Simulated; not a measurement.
**KNiF3 under changes of volume**

One of the cells (12.800 Å³/atom); the others are scaled copies at fixed shape and fractional positions:

```xyz
5
Lattice="4.0000 0.0000 0.0000 0.0000 4.0000 0.0000 0.0000 0.0000 4.0000" Properties=species:S:1:pos:R:3 pbc="T T T"
Ni    2.0000    2.0000    2.0000
K     0.0000    0.0000    0.0000
F     2.0000    0.0000    2.0000
F     0.0000    2.0000    2.0000
F     2.0000    2.0000    0.0000
```

| Item | Value |
| --- | --- |
| Program | unnamed code |
| Functional | PBEsol |
| Potentials or basis | built-in PAW |
| Cutoff | 420 eV (not typed: the program's choice for these potentials) |
| k mesh | 7 × 7 × 7 |
| Occupations | fermi-dirac, width 0.05 eV |
| Spin | collinear spin, ferromagnetic start |
| Starting moments | [1.0, 0.0, 0.0, 0.0, 0.0] μB |

```tsv
volume (Å³/atom)	energy over the lowest point (meV/atom)	pressure (GPa)	gap on the mesh (eV)
12.032	?	?	?
12.288	6.25	3.9	0.46
12.544	1.64	1.9	0.51
12.800	0.00	0.1	0.55
13.056	1.22	-1.5	0.56
13.312	4.86	-3.0	0.56
13.568	10.64	-4.3	0.56
```

What does the run at 12.032 Å³/atom give?

Energy over the lowest point 14.35 meV/atom; pressure 6.2 GPa; gap on the mesh 0.41 eV.

Worked out: A Birch-Murnaghan fit of order 3 (a polynomial in V^(-2/3)) to the other rows has its minimum at 12.81 Å³/atom with B0 = V·E''(V) = 85 GPa and B' = 4.8. It gives 14.38 meV/atom at 12.032 Å³/atom, against the run's 14.35, and -dE/dV = 6.3 GPa, against 6.2. A parabola through the other rows of the gap, of slope 3.54 eV per unit of ln V there, extrapolates to 0.39 eV, against the run's 0.41.

Energies are extrapolated to zero smearing.

Caveats: odd divisions of the mesh miss points on the zone boundary, where band edges often lie, so the gap on the mesh can be too wide; a cell with one magnetic atom can't hold antiferromagnetic order, which such compounds often take; the PAW data sets come from PBE, with cores solved anew for the run's functional, which leaves a small shift of forces and pressure.

A mesh can miss the band edges.

Cost: 7 timed runs behind this (PBEsol single point; inputs of 5 atoms) needed 7.4 to 35 s of wall time each (median 21 s), on 2 threads of Arm Neoverse V1. Launch command: `dft run input.yaml --threads 2 --pin off --max-ram 5632MiB --backend cpu --events-out ev --progress --plain --runs-dir out`. The hosts were shared, so the times are rough. The program was a development build.
